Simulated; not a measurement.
# K2PtCl4 (P4/mmm): one cell, many starting occupations (series 2), part 2 of 3

Task: map the metastable states of K2PtCl4 (P4/mmm) by varying the start. Cell and atoms stay fixed.

DFT LDA without U, plane waves, PAW, no spin–orbit coupling unless a run says so. Earlier steps stand in the parts before.

### Step 3. Random orbitals: fully mixed, first filling

The input, input.yaml:

```yaml
crystal:
  lattice:
    - [7.02400022, 0.0, 0.0]
    - [0.0, 7.02400022, 0.0]
    - [0.0, 0.0, 4.14700013]
  atoms:
    - { symbol: K, position: [0.0, 0.5, 0.5] }
    - { symbol: K, position: [0.5, 0.0, 0.5] }
    - { symbol: Pt, position: [0.0, 0.0, 0.0], spin: 2.0 }
    - { symbol: Cl, position: [0.2323, 0.2323, 0.0] }
    - { symbol: Cl, position: [0.7677, 0.2323, 0.0] }
    - { symbol: Cl, position: [0.7677, 0.7677, 0.0] }
    - { symbol: Cl, position: [0.2323, 0.7677, 0.0] }
basis:
  ecutwfc: 420
  ecutrho_ratio: 4
kpoints:
  mp_grid: { grid: [3, 3, 5] }
hamiltonian:
  xc: lda
  hubbard:
    sites:
      - { site: 2, l: d, u_eff: 0.0, starting_ns: [{ spin: up, occupation_matrix: s2up }, { spin: down, occupation_matrix: s2down }] }
    occupation_matrices:
      s2up:
        matrix:
          - [0.97, 0.0, 0.0, 0.0, 0.0]
          - [0.0, 0.97, 0.0, 0.0, 0.0]
          - [0.0, 0.0, 0.97, 0.0, 0.0]
          - [0.0, 0.0, 0.0, 0.97, 0.0]
          - [0.0, 0.0, 0.0, 0.0, 0.97]
      s2down:
        matrix:
          - [0.31164, -0.27659, -0.25547, -0.20468, -0.09134]
          - [-0.27659, 0.77189, -0.22486, 0.14709, 0.01609]
          - [-0.25547, -0.22486, 0.70222, 0.25502, 0.0427]
          - [-0.20468, 0.14709, 0.25502, 0.24313, -0.18337]
          - [-0.09134, 0.01609, 0.0427, -0.18337, 0.92112]
    ns_hold: until_converged
scf:
  occupations: { method: gaussian, width: 0.05 }
  lower_state_search: "off"
  max_iter: 150
output:
  forces: true
  stress: true
  eigenvalues: true
  populations: true
  hubbard: { sites: [{ site: 2, l: d }] }
magnetization:
  spin_polarized: true
```

The typed matrices put 0.97 on the chosen orbitals and 0.02 on the others, and are held until the SCF converges, then released.

The run is started by

```bash
$ dft run input.yaml --threads 4 --pin off --max-ram 6144MiB --backend cpu --events-out ev --progress --plain --runs-dir out
```

The log of the run:

```text
Warning: crystal.symmetry: narrowed to the stabiliser of the occupation matrices — unitary ops 16 → 2; lowered by the specified shell (site 2, l: d); largest admitted image defect 4.4e-16, smallest excluded 4.1e-1 — at a splitting's scale: the group the occupation matrices' own texture admits
Warning: RAYON_NUM_THREADS=4 ignored (pool sized by the plan → 4); use --threads N
K: projections on atomic orbitals take those of the free atom [Ne] 3s2 3p6 4s1, of charge +0.00 (hamiltonian.pseudopotentials.projection_atoms); the dataset's partial waves leave at most 2.3e-7 of an orbital's norm unspanned inside its sphere
Pt: projections on atomic orbitals take those of the free atom [Kr 4d10 4f14] 5s2 5p6 5d9 6s1, of charge +0.00 (hamiltonian.pseudopotentials.projection_atoms); the dataset's partial waves leave at most 9.1e-5 of an orbital's norm unspanned inside its sphere
Cl: projections on atomic orbitals take those of the free atom [Ne] 3s2 3p5, of charge +0.00 (hamiltonian.pseudopotentials.projection_atoms); the dataset's partial waves leave at most 2.1e-7 of an orbital's norm unspanned inside its sphere
Engine: dft, aarch64-unknown-linux-gnu
Pseudopotentials: kind: paw
Pseudopotential: K, paw, valence charge 9, recommended cutoff 420 eV (normal), K.paw
Pseudopotential: Pt, paw, valence charge 18, recommended cutoff 420 eV (normal), Pt.paw
Pseudopotential: Cl, paw, valence charge 7, recommended cutoff 420 eV (normal), Cl.paw
Functional definition: SPW92
  exchange = slater_x
  correlation = pw_c
Crystal: 7 atoms, lattice volume = 204.599 Å³
Basis set: ecut = 420 eV, 4009 PW (Γ)
Bands: 40, of which v1, the nominal top of the filled ones, is band 32 counted from 1 (31 counted from 0)
Symmetry: 2 space group operations
k-points: 23 of 45
Non-local potential: K, projectors of the file, l = 0: 3, l = 1: 2, l = 2: 2
Non-local potential: Pt, projectors of the file, l = 0: 3, l = 1: 2, l = 2: 2, l = 3: 1
Non-local potential: Cl, projectors of the file, l = 0: 2, l = 1: 2, l = 2: 2
PAW form: soft (Blöchl's): semilocal exchange-correlation on the pseudo side does not see the compensation charge
PAW frozen core: K, regenerated for the run's functional, and the local potential with it (the file was generated under x = pbe(κ = 0.804, μ = 0.2195149727645171), c = pbe(β = 0.06672455060314922))
PAW frozen core: Pt, regenerated for the run's functional, and the local potential with it (the file was generated under x = pbe(κ = 0.804, μ = 0.2195149727645171), c = pbe(β = 0.06672455060314922))
PAW frozen core: Cl, regenerated for the run's functional, and the local potential with it (the file was generated under x = pbe(κ = 0.804, μ = 0.2195149727645171), c = pbe(β = 0.06672455060314922))
PAW one-centre angular grid: K, 110 points (default); XC on 64 Gauss nodes
PAW one-centre angular grid: Pt, 590 points (default); XC on 64 Gauss nodes
PAW one-centre angular grid: Cl, 110 points (default); XC on 64 Gauss nodes
Initial density: superposition of atomic densities (chi_scale 0.1, normalization cell, long waves kept (reshape's long-wave potential 0.01 eV rms))
Starting moments: Σ|m| = 2 μB on 1 of 7 sites
Initial wavefunctions: pseudopotential atomic-orbital guess
Functional: x = slater, c = lda
SCF iter   1: F=—  HF=-19418.115152 eV  |F-HF|=—  |Δ(HF+E_count)|=         —  Δρ=4.17e-2 (↑2.48e-2 ↓4.17e-2)  dr2=9.58e0  dr2_m=7.93e-1  M=2.000 μB ∫|m|=2.062 μB  β_m=0.30  ethr=3.10e-3  ⟨swp⟩=11.4  Hψ=9628  notcnv=0
preconditioner: auto → Resta (q_TF=auto, 2.248 Å⁻¹)  ε∞=3.0  [insulator: Δε(μ)=0.949 eV  Ē_g=13.269 eV  σ=0.050 eV  W_gap=1.00  n_scr=38 (ndim 8)  ℏωp=18.7 eV  f_vac=0.093  D(μ)=0.00/eV (n_scr^D=0)  ε∞_Penn≈3.0]
spin=Collinear: Resta preconditioning applied to the charge; magnetization (m = ρ↑ − ρ↓) channel mixes plain (no charge-response kernel on spin).
SCF iter   2: F=—  HF=-19415.876793 eV  |F-HF|=—  |Δ(HF+E_count)|=    2.24e0  Δρ=2.95e-2 (↑1.48e-2 ↓2.95e-2)  dr2=4.13e0  dr2_m=4.07e-1  M=2.000 μB ∫|m|=2.065 μB  β_m=0.30  ethr=3.10e-3  ⟨swp⟩=3.5  Hψ=3898  notcnv=0  defer=138
SCF iter   3: F=—  HF=-19414.092567 eV  |F-HF|=—  |Δ(HF+E_count)|=    1.78e0  Δρ=1.55e-2 (↑8.96e-3 ↓1.55e-2)  dr2=3.56e-1  dr2_m=2.32e-1  M=2.000 μB ∫|m|=2.064 μB  β_m=0.30  ethr=3.10e-3  ⟨swp⟩=6.3  Hψ=6330  notcnv=0  defer=113
SCF iter   4: F=—  HF=-19413.978435 eV  |F-HF|=—  |Δ(HF+E_count)|=   1.14e-1  Δρ=9.31e-3 (↑9.31e-3 ↓7.79e-3)  dr2=3.94e-2  dr2_m=1.29e-1  M=2.000 μB ∫|m|=2.068 μB  β_m=1.00  ethr=5.56e-4  ⟨swp⟩=5.0  Hψ=3764  notcnv=0  defer=113
SCF iter   5: F=—  HF=-19414.019234 eV  |F-HF|=—  |Δ(HF+E_count)|=   4.08e-2  Δρ=1.77e-3 (↑1.77e-3 ↓1.08e-3)  dr2=1.27e-2  dr2_m=6.19e-4  M=2.000 μB ∫|m|=2.078 μB  β_m=1.00  ethr=6.16e-5  ⟨swp⟩=2.9  Hψ=3790  notcnv=0  defer=113
SCF iter   6: F=—  HF=-19414.019438 eV  |F-HF|=—  |Δ(HF+E_count)|=   2.03e-4  Δρ=4.21e-4 (↑4.21e-4 ↓3.41e-4)  dr2=1.48e-3  dr2_m=1.54e-5  M=2.000 μB ∫|m|=2.080 μB  β_m=1.00  ethr=1.99e-5  ⟨swp⟩=2.6  Hψ=3321  notcnv=0  defer=112
SCF iter   7: F=—  HF=-19414.020592 eV  |F-HF|=—  |Δ(HF+E_count)|=   1.15e-3  Δρ=2.72e-4 (↑2.72e-4 ↓2.53e-4)  dr2=4.83e-4  dr2_m=3.24e-6  M=2.000 μB ∫|m|=2.081 μB  β_m=0.30  ethr=2.32e-6  ⟨swp⟩=2.0  Hψ=2352  notcnv=0  defer=112
Mixer restart at iter 7: flushing history
spin-set hold released at iteration 7 (site moments contracting): the magnetisation degrees of freedom join the quasi-Newton model from the next iteration; the mixer history was flushed
SCF iter   8: F=—  HF=-19414.021242 eV  |F-HF|=—  |Δ(HF+E_count)|=   6.50e-4  Δρ=1.89e-4 (↑1.89e-4 ↓1.76e-4)  dr2=2.83e-4  dr2_m=2.12e-6  M=2.000 μB ∫|m|=2.081 μB  β_m=0.65  ethr=7.54e-7  ⟨swp⟩=1.0  Hψ=1728  notcnv=0  defer=112
SCF iter   9: F=—  HF=-19414.022020 eV  |F-HF|=—  |Δ(HF+E_count)|=   7.78e-4  Δρ=3.26e-5 (↑3.19e-5 ↓3.26e-5)  dr2=2.66e-5  dr2_m=2.65e-7  M=2.000 μB ∫|m|=2.082 μB  β_m=0.82  ethr=4.43e-7  ⟨swp⟩=2.0  Hψ=3116  notcnv=0  defer=112
[... 10 lines left out ...]
SCF iter  19: F=—  HF=-19423.415350 eV  |F-HF|=—  |Δ(HF+E_count)|=   2.34e-1  Δρ=1.67e-2 (↑1.67e-2 ↓1.18e-2)  dr2=1.90e0  dr2_m=5.61e-2  M=0.000 μB ∫|m|=0.071 μB  β_m=0.42  ethr=1.33e-11  ⟨swp⟩=7.0  Hψ=9162  notcnv=0  defer=121
SCF iter  20: F=—  HF=-19423.036804 eV  |F-HF|=—  |Δ(HF+E_count)|=   3.79e-1  Δρ=4.01e-3 (↑3.50e-3 ↓4.01e-3)  dr2=3.52e-2  dr2_m=1.37e-2  M=0.000 μB ∫|m|=0.034 μB  β_m=0.66  ethr=1.33e-11  ⟨swp⟩=7.7  Hψ=10695  notcnv=0  defer=121
SCF iter  21: F=—  HF=-19423.030837 eV  |F-HF|=—  |Δ(HF+E_count)|=   5.97e-3  Δρ=5.96e-4 (↑5.96e-4 ↓4.89e-4)  dr2=2.76e-3  dr2_m=9.22e-5  M=0.000 μB ∫|m|=0.006 μB  β_m=0.74  ethr=1.33e-11  ⟨swp⟩=6.0  Hψ=8947  notcnv=0  defer=119
SCF iter  22: F=—  HF=-19423.030903 eV  |F-HF|=—  |Δ(HF+E_count)|=   6.66e-5  Δρ=2.02e-4 (↑1.75e-4 ↓2.02e-4)  dr2=4.12e-4  dr2_m=8.08e-6  M=0.000 μB ∫|m|=0.001 μB  β_m=0.87  ethr=1.33e-11  ⟨swp⟩=5.8  Hψ=6869  notcnv=0  defer=119
SCF iter  23: F=—  HF=-19423.031061 eV  |F-HF|=—  |Δ(HF+E_count)|=   1.57e-4  Δρ=3.68e-5 (↑3.68e-5 ↓3.49e-5)  dr2=1.64e-5  dr2_m=4.70e-7  M=0.000 μB ∫|m|=0.000 μB  β_m=0.90  ethr=1.33e-11  ⟨swp⟩=5.0  Hψ=6127  notcnv=0  defer=119
SCF iter  24: F=—  HF=-19423.031075 eV  |F-HF|=—  |Δ(HF+E_count)|=   1.39e-5  Δρ=1.15e-5 (↑1.08e-5 ↓1.15e-5)  dr2=1.44e-6  dr2_m=3.43e-8  M=0.000 μB ∫|m|=0.000 μB  β_m=0.95  ethr=1.33e-11  ⟨swp⟩=4.0  Hψ=5276  notcnv=0  defer=119
SCF iter  25: F=—  HF=-19423.031077 eV  |F-HF|=—  |Δ(HF+E_count)|=   1.93e-6  Δρ=2.57e-6 (↑2.57e-6 ↓2.48e-6)  dr2=1.28e-7  dr2_m=1.78e-10  M=0.000 μB ∫|m|=0.000 μB  β_m=0.97  ethr=1.33e-11  ⟨swp⟩=3.1  Hψ=4357  notcnv=0  defer=119
iter 26 did not close the SCF: its close was put off for a magnetic moment that had not settled (scf_convergence_deferred on its scf_iter line)
SCF iter  26: F=-19423.031077 eV  HF=-19423.031077 eV  |F-HF|=3.67e-10  |Δ(HF+E_count)|=   1.59e-7  Δρ=1.06e-6 (↑9.35e-7 ↓1.06e-6)  dr2=1.06e-8  dr2_m=1.22e-10  M=0.000 μB ∫|m|=0.000 μB  β_m=0.95  ethr=1.33e-11  ⟨swp⟩=15.6  Hψ=9889  notcnv=0
SCF iter  27: F=-19423.031077 eV  HF=-19423.031077 eV  |F-HF|=2.26e-10  |Δ(HF+E_count)|=   3.07e-9  Δρ=2.97e-7 (↑2.97e-7 ↓2.90e-7)  dr2=9.28e-10  dr2_m=1.98e-11  M=0.000 μB ∫|m|=0.000 μB  ethr=1.33e-11  ⟨swp⟩=1.0  Hψ=4941  notcnv=0
WARN: the starting moments were not kept: the SCF closed with an absolute magnetisation of 2.9e-6 μB, where they sum to 2 μB in size (1 site). That is at most 0.1 of that sum. Measured as dr2_m measures the in/out step, that magnetisation stands 1.0e-12 eV from none, at or under the dr2_threshold of 1.0e-7 eV: it is no larger than a step whose dr2_m would equal this threshold. The system may hold no moment; this SCF shows only that its start led to no more than that. To try another start: raise the starting moments (crystal.atoms[].spin, magnetization.per_species, magnetization.initial_magnetization, or on a non-collinear deck that types none of these the spinor_matrix: blocks that start its atoms; where the total moment is fixed, keep their sum and leave initial_magnetization as it is; typed ones take the place of any that the run laid by itself, positive ones on a crystal's lanthanoids without a Hubbard term where scf.initial_density.shell_occupations: [] is typed) or, if the notice of its spin-set hold's release reads "site moments contracting" or "site moments show no strong build", lengthen the hold (scf.mixing.spin_hold: { on: { confirm: 4 } }). Each may lead to a state that holds a moment. A second SCF, from the converged charge density, with the starting moments and any scf.initial_density.shell_occupations laid on it anew, would have followed, and was not run: the deck does not ask for one (magnetization.retry_lost_moments is false, the default). To let it run, set magnetization.retry_lost_moments: true and run the deck again, where that key's refused combinations let it; where memory then withholds it, that run's warning says so.
SCF 1 converged in 27 iterations: F = -19423.031077 eV  dr2 = 9.28e-10
SCF converged after 27 iterations
Magnetization: 0.0000 μB (32.0000 up, 32.0000 down)
Absolute magnetization: 0.0000 μB (∫|ρ↑−ρ↓|, with the PAW one-centre terms)
Spin contamination: 0.0000 ħ² per cell (⟨S²⟩ above its minimum at these occupations)
Per-site moments (μB) at R_I (Å): [(1.3268763181553027e-8, 1.3364865185409016), (1.2915340982135038e-8, 1.3364865185409016), (7.422062258279401e-7, 0.9518591236698348), (-2.6426789201978987e-7, 0.9518591236698353), (-2.682361755587748e-7, 0.951859123669835), (-2.6426789196472325e-7, 0.9518591236698348), (-2.682361755574534e-7, 0.951859123669835)]
Free energy (F): -19423.031077 eV
Harris-Foulkes:  -19423.031077 eV  (|F-HF|=2.26e-10)
Internal energy: -19423.031077 eV  (E = F + TS)
E sigma→0 (E₀):  -19423.031077 eV
Fermi energy:    3.995486 eV
--- Per-component energies (eV) ---
  E_band       = -762.895488
  E_kinetic    = 1788.913398
  E_local      = -6320.903308  (includes V_loc(G=0)·N_el)
  E_nonlocal   = 359.555374
  E_hartree    = 2435.648401
  E_xc         = -947.769282
  E_vxc        = -1112.734905  (∫ρ·V_xc dr)
  E_paw        = -13164.248608  (= ΣΔE_a)
  E_vpaw       = -349.022007  (= ΣTr[D̂ρ^β])
  E_aug_tail   = 0.000547  (compensation charges beyond the density's cutoff)
  E_ewald      = -3575.968435
  E_core_change = 1.740836  (= ΣΔE_core)
  E_smearing   = -0.000000  (= −TS)
  E_closure    = -0.000000  (closes the sum)
  Σ components = -19423.031077   (vs F -19423.031077, Δ=0.00e0)
--- Specified on-site occupations, and those of the state reported ---
  electrons in the specified blocks: 7.8000 specified, 8.8316 found
  site 2 (l=d) ↓: largest change of an orbital's occupation 0.9576; electrons 2.9500 specified, 4.4158 found; spectral distance 1.0361
  site 2 (l=d) ↑: largest change of an orbital's occupation 0.4492; electrons 4.8500 specified, 4.4158 found; spectral distance 0.4526
--- Forces (eV/Å), atoms counted from 1 ---
  atom   1  K      0.00000000     0.00000000     0.00000000
  atom   2  K      0.00000000     0.00000000     0.00000000
  atom   3  Pt     0.00000000     0.00000000     0.00000000
  atom   4  Cl    -0.24195933    -0.24195838     0.00000079
  atom   5  Cl     0.24195475    -0.24195386     0.00000076
  atom   6  Cl     0.24195933     0.24195838    -0.00000079
  atom   7  Cl    -0.24195475     0.24195386    -0.00000076
  max |Σ_I F_I| component: 0.00e0 eV/Å
--- Stress (GPa, compression-positive) ---
       -2.814988      -0.000016      -0.000000
       -0.000016      -2.814985      -0.000003
       -0.000000      -0.000003      -1.646942
  P = ⅓ Tr σ = -2.4256 GPa (-24.256 kbar)
--- Band table (eV; the first three rows and the last of 46) ---
  k-point 0 ↑: bands = ["-94.1742", "-48.6547", "-48.6547", "-47.6486", "-25.3850", "-25.3826", "-11.8842", "-11.3636", "-11.3636", "-11.2425", "-9.1025", "-9.1025", "-9.0436", "-9.0296", "-8.9647", "-8.9647", "-2.4214", "-1.8388", "-1.6522", "-0.4698", "-0.4698", "0.0801", "0.0802", "0.6863", "1.2650", "1.2650", "1.2927", "1.7262", "1.8350", "2.2359", "2.9470", "2.9470", "5.6752", "6.4677", "7.8927", "9.2724", "9.4684", "9.4684", "9.8544", "10.0714"]
  k-point 1 ↑: bands = ["-94.1742", "-48.6547", "-48.6547", "-47.6490", "-25.3818", "-25.3797", "-11.8950", "-11.3167", "-11.3167", "-11.2245", "-9.0937", "-9.0914", "-9.0914", "-9.0375", "-9.0110", "-9.0110", "-2.3768", "-1.8282", "-1.5444", "-0.4762", "-0.4762", "-0.0740", "-0.0740", "0.2370", "1.0324", "1.2415", "1.2415", "1.7601", "2.2099", "2.3013", "2.8692", "2.8692", "5.6872", "6.9231", "8.3813", "8.6016", "9.6120", "9.8886", "9.8886", "10.4984"]
  k-point 2 ↑: bands = ["-94.1742", "-48.6546", "-48.6546", "-47.6495", "-25.3767", "-25.3750", "-11.9134", "-11.2360", "-11.2359", "-11.1949", "-9.1941", "-9.0942", "-9.0942", "-9.0707", "-9.0707", "-9.0242", "-2.3039", "-1.8102", "-1.3729", "-0.4886", "-0.4886", "-0.3046", "-0.3046", "-0.3027", "0.6554", "1.2084", "1.2084", "1.8163", "2.4175", "2.7539", "2.7539", "2.8072", "5.7062", "7.1038", "7.8729", "9.3902", "9.4600", "9.6220", "10.0607", "10.0607"]
  k-point 22 ↓: bands = ["-94.1742", "-48.6547", "-48.6547", "-47.6490", "-25.3810", "-25.3805", "-11.8348", "-11.3768", "-11.2955", "-11.2647", "-9.0982", "-9.0887", "-9.0723", "-9.0337", "-9.0306", "-9.0140", "-2.0955", "-2.0454", "-1.2896", "-0.2678", "-0.2482", "-0.0948", "-0.0856", "0.3615", "0.7127", "0.7403", "0.9345", "1.3084", "2.2361", "2.7373", "2.8601", "2.8682", "5.0405", "8.0789", "8.8125", "9.2660", "9.3679", "9.7423", "10.0311", "10.1399"]
Occupation matrices written to <dir>
--- Löwdin populations: 7 sites ---
  site symbol       q [e]    m [muB]
     0      K      8.2599     0.0000
     1      K      8.2599     0.0000
     2     Pt     17.5692     0.0000
     3     Cl      7.4042    -0.0000
     4     Cl      7.4042    -0.0000
     5     Cl      7.4042    -0.0000
     6     Cl      7.4042    -0.0000
  spilling = 0.004597 (of n_electrons = 64.000000)
--- Occupation matrices: 1 shell (run DFT+U table (all-electron-ortho-atomic); ε = 2.00e-2, provisional) ---
  Pt2 d_5D: site group D4h (4/mmm)
  Pt2 d_5D up     Tr n = 4.4158  λ = 0.521 0.926 0.986 0.991 0.991  [xy 1.00 B2g(1.00) | z2 1.00 A1g(1.00) | 3× xz 0.33 Eg(0.67)]
  Pt2 d_5D dn     Tr n = 4.4158  λ = 0.521 0.926 0.986 0.991 0.991  [xy 1.00 B2g(1.00) | z2 1.00 A1g(1.00) | 3× xz 0.33 Eg(0.67)]
  specified occupation → Pt2 d_5D up: matrix, ‖Δ‖_F = 0.4526, Tr Δ = +0.4342, displaced = 0.2757, d_λ = 0.4526; orbital distance = 0.0000
  specified occupation → Pt2 d_5D dn: matrix, ‖Δ‖_F = 1.3971, Tr Δ = -1.4658, displaced = 1.1661, d_λ = 1.0361; orbital distance = 1.5846
  Tr n, λ and their labels are of the run-group-symmetrised matrices; stabiliser: 32 of 32 elements of G0×{1,Θ} (closed), max defect 9.3e-7 at τ = 4.2e-3
```

Wall time 24 s (4 threads of Arm Neoverse V1, shared host); peak memory 0.75 GiB.

End state: a gap on the mesh of 1.99 eV, pressure -2.4 GPa, no moment over 0.05 μB in any sphere, largest force component 0.24 eV/Å, 2 symmetry operations imposed. The program reports that the typed filling wasn't kept.

The shells' filling, with natural orbitals sorted by occupation:

| shell | channel | electrons | over 0.8 | 0.2 to 0.8 | under 0.2 |
| --- | --- | --- | --- | --- | --- |
| Pt 5d (atom 3) | up | 4.42 | 4 | 1 | 0 |
| Pt 5d (atom 3) | down | 4.42 | 4 | 1 | 0 |

### Step 4. Random orbitals: single harmonics, first filling

input.yaml: that of step 3 with these lines changed.

```diff
@@ -33,8 +33,8 @@
         matrix:
-          - [0.31164, -0.27659, -0.25547, -0.20468, -0.09134]
-          - [-0.27659, 0.77189, -0.22486, 0.14709, 0.01609]
-          - [-0.25547, -0.22486, 0.70222, 0.25502, 0.0427]
-          - [-0.20468, 0.14709, 0.25502, 0.24313, -0.18337]
-          - [-0.09134, 0.01609, 0.0427, -0.18337, 0.92112]
-    ns_hold: until_converged
+          - [0.02, 0.0, 0.0, 0.0, 0.0]
+          - [0.0, 0.97, 0.0, 0.0, 0.0]
+          - [0.0, 0.0, 0.97, 0.0, 0.0]
+          - [0.0, 0.0, 0.0, 0.97, 0.0]
+          - [0.0, 0.0, 0.0, 0.0, 0.02]
+    ns_hold: { iters: 12 }
 scf:
```

The typed matrices put 0.97 on the chosen orbitals and 0.02 on the others, and are held for 12 cycles.

The run is started by

```bash
$ dft run input.yaml --threads 4 --pin off --max-ram 6144MiB --backend cpu --events-out ev --progress --plain --runs-dir out
```

The log of the run (excerpt; [...] marks lines left out):

```text
Warning: RAYON_NUM_THREADS=4 ignored (pool sized by the plan → 4); use --threads N
K: projections on atomic orbitals take those of the free atom [Ne] 3s2 3p6 4s1, of charge +0.00 (hamiltonian.pseudopotentials.projection_atoms); the dataset's partial waves leave at most 2.3e-7 of an orbital's norm unspanned inside its sphere
Pt: projections on atomic orbitals take those of the free atom [Kr 4d10 4f14] 5s2 5p6 5d9 6s1, of charge +0.00 (hamiltonian.pseudopotentials.projection_atoms); the dataset's partial waves leave at most 9.1e-5 of an orbital's norm unspanned inside its sphere
[...]
WARN: the starting moments were not kept: the SCF closed with an absolute magnetisation of 1.3e-6 μB, where they sum to 2 μB in size (1 site). That is at most 0.1 of that sum. Measured as dr2_m measures the in/out step, that magnetisation stands 2.7e-13 eV from none, at or under the [...]
  Pt2 d_5D: site group D4h (4/mmm)
  Pt2 d_5D up     Tr n = 4.4158  λ = 0.521 0.926 0.986 0.991 0.991  [xy 1.00 B2g(1.00) | z2 1.00 A1g(1.00) | 3× xz 0.33 Eg(0.67)]
  Pt2 d_5D dn     Tr n = 4.4158  λ = 0.521 0.926 0.986 0.991 0.991  [xy 1.00 B2g(1.00) | z2 1.00 A1g(1.00) | 3× xz 0.33 Eg(0.67)]
  specified occupation → Pt2 d_5D up: matrix, ‖Δ‖_F = 0.4526, Tr Δ = +0.4342, displaced = 0.2757, d_λ = 0.4526; orbital distance = 0.0000
  specified occupation → Pt2 d_5D dn: matrix, ‖Δ‖_F = 1.0361, Tr Δ = -1.4658, displaced = 0.7329, d_λ = 1.0361; orbital distance = 0.0000
  Tr n, λ and their labels are of the run-group-symmetrised matrices; stabiliser: 32 of 32 elements of G0×{1,Θ} (closed), max defect 4.4e-7 at τ = 4.2e-3
```

Wall time 11 s (4 threads of Arm Neoverse V1, shared host); peak memory 0.61 GiB.

End state: a gap on the mesh of 1.99 eV, pressure -2.4 GPa, no moment over 0.05 μB in any sphere, largest force component 0.24 eV/Å, 16 symmetry operations imposed. The program reports that the typed filling wasn't kept.

How the shells are filled (orbitals counted by the eigenvalues of the occupation matrices):

| shell | channel | electrons | over 0.8 | 0.2 to 0.8 | under 0.2 |
| --- | --- | --- | --- | --- | --- |
| Pt 5d (atom 3) | up | 4.42 | 4 | 1 | 0 |
| Pt 5d (atom 3) | down | 4.42 | 4 | 1 | 0 |

(Part 2 of 3 ends here.)
